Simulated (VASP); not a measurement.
# GaS in VASP: further runs

Aim: see how the results for GaS move with the level of theory and the settings. Levels: PBE, LDA. Tasks: relaxation of cell and atoms.

All numbers are computed with VASP 6.6.1; they aren't measurements. Logs are shortened: lines on timing, memory, paths and dates and some standing lists are left out, and cuts for length are marked.

## 1. The structure

The cell holds a slab with vacuum, 4 atoms: a = 3.585 Å, b = 3.585 Å, c = 22.650 Å, α = 90.00°, β = 90.00°, γ = 120.00°.

## 2. Relaxation of cell and atoms, PBE

INCAR reads:

```
SYSTEM = GaS
PREC = Accurate
ENCUT = 600
EDIFF = 1E-6
ISMEAR = 0
SIGMA = 0.03
LREAL = .False.
LASPH = .True.
NELM = 80
ALGO = Normal
ISIF = 3
LWAVE = .False.
LCHARG = .False.
GGA = PE
IBRION = 2
NSW = 90
EDIFFG = -0.01
LATTICE_CONSTRAINTS = .TRUE. .TRUE. .FALSE.
```

KPOINTS reads:

```
regular mesh
0
Gamma
  12 12 1
  0 0 0
```

POSCAR reads:

```
GaS
1.0
    3.5850000000      0.0000000000      0.0000000000
   -1.7925000000      3.1047010700      0.0000000000
    0.0000000000      0.0000000000     22.6500000000
S Ga
2 2
Direct
    0.3333333300      0.6666666700      0.3973509900
    0.3333333300      0.6666666700      0.6026490100
    0.6666666700      0.3333333300      0.4452538600
    0.6666666700      0.3333333300      0.5547461400
```

Potentials or basis: VASP PAW PBE potentials, release 64 (S, Ga_d).

Launch:

```
> cat potpaw_PBE.64/S/POTCAR potpaw_PBE.64/Ga_d/POTCAR > POTCAR
> mpirun -np 1 vasp_std > vasp.out
```

OUTCAR:

```text
SYSTEM = GaS
   PREC = Accurate
   ENCUT = 600
   EDIFF = 1E-6
   ISMEAR = 0
   LREAL = .False.
   LASPH = .True.
   NELM = 80
   ISIF = 3
   GGA = PE
   IBRION = 2
   NSW = 90
   EDIFFG = -0.01

 ion  position               nearest neighbor table
   1  0.333  0.667  0.397-   3 2.34   3 2.34   3 2.34
   2  0.333  0.667  0.603-   4 2.34   4 2.34   4 2.34
   3  0.667  0.333  0.445-   1 2.34   1 2.34   1 2.34   4 2.48
   4  0.667  0.333  0.555-   2 2.34   2 2.34   2 2.34   3 2.48

  LATTYP: Found a hexagonal cell.
 ALAT       =     3.5850000000
 C/A-ratio  =     6.3179916318

  Lattice vectors:

 A1 = (   3.5850000000,   0.0000000000,   0.0000000000)
 A2 = (  -1.7925000000,   3.1047010700,   0.0000000000)
 A3 = (   0.0000000000,   0.0000000000,  22.6500000000)

Analysis of symmetry for initial positions (statically):
=====================================================================
 Subroutine PRICEL returns:
 Original cell was already a primitive cell.

 Routine SETGRP: Setting up the symmetry group for a
 hexagonal supercell.

 Subroutine GETGRP returns: Found 12 space group operations
 (whereof 12 operations were pure point group operations)
 out of a pool of 24 trial point group operations.

The static configuration has the point symmetry D_3h.

Analysis of symmetry for dynamics (positions and initial velocities):
=====================================================================
 Subroutine PRICEL returns:
 Original cell was already a primitive cell.

 Routine SETGRP: Setting up the symmetry group for a
 hexagonal supercell.

 Subroutine GETGRP returns: Found 12 space group operations
 (whereof 12 operations were pure point group operations)
 out of a pool of 24 trial point group operations.

The dynamic configuration has the point symmetry D_3h.

 Subroutine INISYM returns: Found 12 space group operations
 (whereof 12 operations are pure point group operations),
 and found     1 'primitive' translations

----------------------------------------------------------------------------------------

                                     Primitive cell

  volume of cell :     252.1025

  direct lattice vectors                    reciprocal lattice vectors
     3.585000000  0.000000000  0.000000000     0.278940028  0.161046100  0.000000000
    -1.792500000  3.104701070  0.000000000     0.000000000  0.322092201  0.000000000
     0.000000000  0.000000000 22.650000000     0.000000000  0.000000000  0.044150110

  length of vectors
     3.585000000  3.584999998 22.650000000     0.322092200  0.322092201  0.044150110

  position of ions in fractional coordinates (direct lattice)
     0.333333330  0.666666670  0.397350990
     0.333333330  0.666666670  0.602649010
     0.666666670  0.333333330  0.445253860
     0.666666670  0.333333330  0.554746140

  ion indices of the primitive-cell ions
   primitive index   ion index
                 1           1
                 2           2
                 3           3
                 4           4

----------------------------------------------------------------------------------------

 KPOINTS: regular mesh

Automatic generation of k-mesh.
 Grid dimensions read from file:
 generate k-points for:   12   12    1

 Generating k-lattice:

  Cartesian coordinates                     Fractional coordinates (reciprocal lattice)
     0.023245002  0.013420508  0.000000000     0.083333333  0.000000000  0.000000000
     0.000000000  0.026841017  0.000000000     0.000000000  0.083333333  0.000000000
     0.000000000  0.000000000  0.044150110     0.000000000  0.000000000  1.000000000

  Length of vectors
     0.026841017  0.026841017  0.044150110

  Shift w.r.t. Gamma in fractional coordinates (k-lattice)
     0.000000000  0.000000000  0.000000000

 Subroutine IBZKPT returns following result:
 ===========================================

 Found     19 irreducible k-points:

 Following reciprocal coordinates:
            Coordinates               Weight
  0.000000  0.000000  0.000000      1.000000
  0.083333  0.000000  0.000000      6.000000
  0.166667  0.000000  0.000000      6.000000
  0.250000  0.000000  0.000000      6.000000
  0.333333  0.000000  0.000000      6.000000
  0.416667  0.000000  0.000000      6.000000
[... 11 lines left out ...]
  0.333333  0.250000  0.000000     12.000000
  0.333333  0.333333  0.000000      2.000000
   k-points           NKPTS =     19   k-points in BZ     NKDIM =     19   number of bands    NBANDS=     23
   number of dos      NEDOS =    301   number of ions     NIONS =      4
   total plane-waves  NPLWV = 172800
   dimension x,y,z NGX =    30 NGY =   30 NGZ =  192
   dimension x,y,z NGXF=    60 NGYF=   60 NGZF=  384
   ions per type =               2   2
   NGX,Y,Z   is equivalent  to a cutoff of  13.91, 13.91, 14.09 a.u.
   NGXF,Y,Z  is equivalent  to a cutoff of  27.82, 27.82, 28.18 a.u.
 SYSTEM =  GaS
   PREC   = accura    normal or accurate (medium, high low for compatibility)
   ISTART =      0    job   : 0-new  1-cont  2-samecut
   ICHARG =      2    charge: 1-file 2-atom 10-const
   ISPIN  =      1    spin polarized calculation?
   LNONCOLLINEAR =      F non collinear calculations
   LSORBIT =      F    spin-orbit coupling
   LASPH  =      T    aspherical Exc in radial PAW
   ENCUT  =  600.0 eV  44.10 Ry    6.64 a.u.   7.16  7.16 45.24*2*pi/ulx,y,z
   NELM   =     80;   NELMIN=  2; NELMDL= -5     # of ELM steps
   EDIFF  = 0.1E-05   stopping-criterion for ELM
   LREAL  =      F    real-space projection
   EDIFFG = -.1E-01   stopping-criterion for IOM
   NSW    =     90    number of steps for IOM
   IBRION =      2    ionic relax: 0-MD 1-quasi-New 2-CG
   NFREE  =      1    steps in history (QN), initial steepest desc. (CG)
   ISIF   =      3    stress and relaxation
   ISYM   =      2    0-nonsym 1-usesym 2-fastsym
   POTIM  = 0.5000    time-step for ionic-motion
   TEBEG  =    0.0;   TEEND  =   0.0 temperature during run
   PSTRESS=    0.0 pullay stress
   NELECT =      38.0000    total number of electrons
   NUPDOWN=      -1.0000    fix difference up-down
   EMIN   =  10.00;   EMAX   =-10.00  energy-range for DOS
   EFERMI =   0.00;   METHOD = LEGACY
   ISMEAR =     0;   SIGMA  =   0.03  broadening in eV -4-tet -1-fermi 0-gaus
   EFERMI_NEDOS =   21; number of points for ismear=-14 and -15
   IALGO  =     38    algorithm
   IMIX   =      4    mixing-type and parameters
     AMIX     =   0.40;   BMIX     =  1.00
     AMIX_MAG =   1.60;   BMIX_MAG =  1.00
  volume/ion in A,a.u.               =      63.03       425.32
  Fermi-wavevector in a.u.,A,eV,Ry     =   0.871252  1.646427 10.327904  0.759080
  Thomas-Fermi vector in A             =   1.990333
   LORBIT       =      0    0 simple, 1 ext, 2 COOP (PROOUT), +10 PAW based schemes
   GGA     = PE    functional components
   LHFCALC =     F    Hartree Fock is set to
   AEXX    =    0.0000 exact exchange contribution
   IVDW    =     0    specifies the selected vdW correction
   LEPSILON=     F    determine dielectric tensor
   LRPA    =     F    only Hartree local field effects (RPA)
 conjugate gradient relaxation of ions
 non-spin polarized calculation
 Gauss-broadening in eV      SIGMA  =   0.03
  energy-cutoff  :      600.00
  volume of cell :      252.10
 maximum number of plane-waves:      8469
 NGX is ok and might be reduce to    30
   NGX = 15   NGY = 15   NGZ = 91

--------------------------------------- Ionic step        1  -------------------------------------------

 number of electron      37.9999997 magnetization

 Free energy of the ion-electron system (eV)
  ---------------------------------------------------
  ext. energy  EPLUGINS =         0.00000000
  ---------------------------------------------------
  free energy    TOTEN  =       -16.64844343 eV

  energy without entropy =      -16.64844343  energy(sigma->0) =      -16.64844343

------------------------ aborting loop because EDIFF is reached ----------------------------------------

  FORCE on cell =-STRESS in cart. coord.  units (eV):
  Direction    XX          YY          ZZ          XY          YZ          ZX
  --------------------------------------------------------------------------------------
  -------------------------------------------------------------------------------------
  Total        1.1555061      1.1555061      0.2325844      0.0000000     -0.0000000      0.0000000
  in kB        7.3435432      7.3435432      1.4781346      0.0000000     -0.0000000      0.0000000
  external PRESSURE =       5.3884070 kB  Pullay stress =       0.0000000 kB
[... 95 lines left out ...]
  FREE ENERGIE OF THE ION-ELECTRON SYSTEM (eV)
  ---------------------------------------------------
  free  energy   TOTEN  =       -16.6609539914 eV

  energy  without entropy=      -16.6609539914  energy(sigma->0) =      -16.66095399

[... ionic steps 4 to 10 ...]

--------------------------------------- Ionic step       11  -------------------------------------------

 number of electron      37.9999996 magnetization

------------------------ aborting loop because EDIFF is reached ----------------------------------------

  FORCE on cell =-STRESS in cart. coord.  units (eV):
  Direction    XX          YY          ZZ          XY          YZ          ZX
  --------------------------------------------------------------------------------------
  -------------------------------------------------------------------------------------
  Total       -0.0477441     -0.0477441     -0.0912276      0.0000000     -0.0000000      0.0000000
  in kB       -0.2963303     -0.2963303     -0.5662166      0.0000000     -0.0000000      0.0000000
  external PRESSURE =      -0.3862924 kB  Pullay stress =       0.0000000 kB
[... 61 lines left out ...]
  energy  without entropy=      -16.6620237126  energy(sigma->0) =      -16.66202371

--------------------------------------- Ionic step       13  -------------------------------------------

 number of electron      37.9999996 magnetization

 Free energy of the ion-electron system (eV)
  ---------------------------------------------------
  ext. energy  EPLUGINS =         0.00000000
  ---------------------------------------------------
  free energy    TOTEN  =       -16.66204087 eV

  energy without entropy =      -16.66204087  energy(sigma->0) =      -16.66204087

 E-fermi :  -2.8842     XC(G=0):  -3.6200

 val. band max:       -3.0436899539   @ k =   0.0833   0.0833   0.0000
 cond. band min:      -0.6512868723   @ k =   0.0000   0.0000   0.0000
 fundamental gap:      2.3924030816
 Fermi energy:        -2.8842013050

 k-point     1 :       0.0000    0.0000    0.0000
  band No.  band energies     occupation
      1     -17.3061      2.00000
      2     -17.1903      2.00000
      3     -17.1903      2.00000
      4     -17.1400      2.00000
      5     -17.1400      2.00000
      6     -17.1114      2.00000
[... 514 lines left out ...]
  FREE ENERGIE OF THE ION-ELECTRON SYSTEM (eV)
  ---------------------------------------------------
  free  energy   TOTEN  =       -16.6620408683 eV

  energy  without entropy=      -16.6620408683  energy(sigma->0) =      -16.66204087

 reached required accuracy - stopping structural energy minimisation
```

It took 11 min on 1 thread of AMD EPYC 9R45 (Zen 5), shared host; peak memory 0.5 GiB.

Results:

- Free energy: -16.6620 eV
- Relaxed volume: 64.51 Å³/atom
- Relaxed cell: a = 3.627 Å, b = 3.627 Å, c = 22.650 Å, α = 90.00°, β = 90.00°, γ = 120.00°
- Space group after relaxing (to 0.05 Å): P-6m2 (No. 187)
- Energy gained by relaxing: 3.4 meV/atom
- Ionic steps: 13
- Largest force after relaxing: 0.003 eV/Å
- Band gap on the k mesh: 2.39 eV, indirect (least direct gap 2.50 eV)

Forces on the atoms (eV/Å):
```
S    0.000  0.000  0.003
S    0.000  0.000 -0.003
Ga   0.000  0.000  0.001
Ga   0.000  0.000 -0.001
```

The path:
```tsv
step	energy change (eV)	largest force (eV/Å)	pressure (GPa)	volume (Å³)
1	0.0000	0.2255	0.54	252.10
2	-0.0085	0.2651	-0.24	259.18
3	-0.0125	0.0893	0.02	256.58
4	-0.0125	0.0826	0.06	256.49
5	-0.0134	0.0280	-0.01	257.35
6	-0.0134	0.0188	-0.02	257.63
7	-0.0134	0.0190	-0.02	257.73
8	-0.0134	0.0233	-0.03	257.76
9	-0.0135	0.0165	-0.02	257.90
10	-0.0135	0.0197	-0.05	258.26
11	-0.0135	0.0189	-0.04	258.14
12	-0.0136	0.0113	-0.01	258.08
13	-0.0136	0.0031	0.00	258.02
```

Final structure:
```
CELL_PARAMETERS angstrom
3.62685 0.00000 0.00000
-1.81343 3.14095 0.00000
0.00000 0.00000 22.65000
ATOMIC_POSITIONS crystal
S 0.33333 0.66667 0.39748
S 0.33333 0.66667 0.60252
Ga 0.66667 0.33333 0.44542
Ga 0.66667 0.33333 0.55458
```

Levels at points of the mesh, in eV from the valence-band top:
| k point | band 15 | band 16 | band 17 | band 18 | band 19 | band 20 | band 21 | band 22 | band 23 |
| --- | --- | --- | --- | --- | --- | --- | --- | --- | --- |
| (0.00, 0.00, 0.00) | -0.90 | -0.90 | -0.81 | -0.81 | -0.10 | 2.39 | 3.48 | 5.28 | 5.28 |
| (0.50, 0.00, 0.00) | -3.01 | -2.15 | -1.94 | -1.83 | -1.18 | 2.50 | 2.67 | 4.62 | 4.83 |

[end of part 1 of 3]
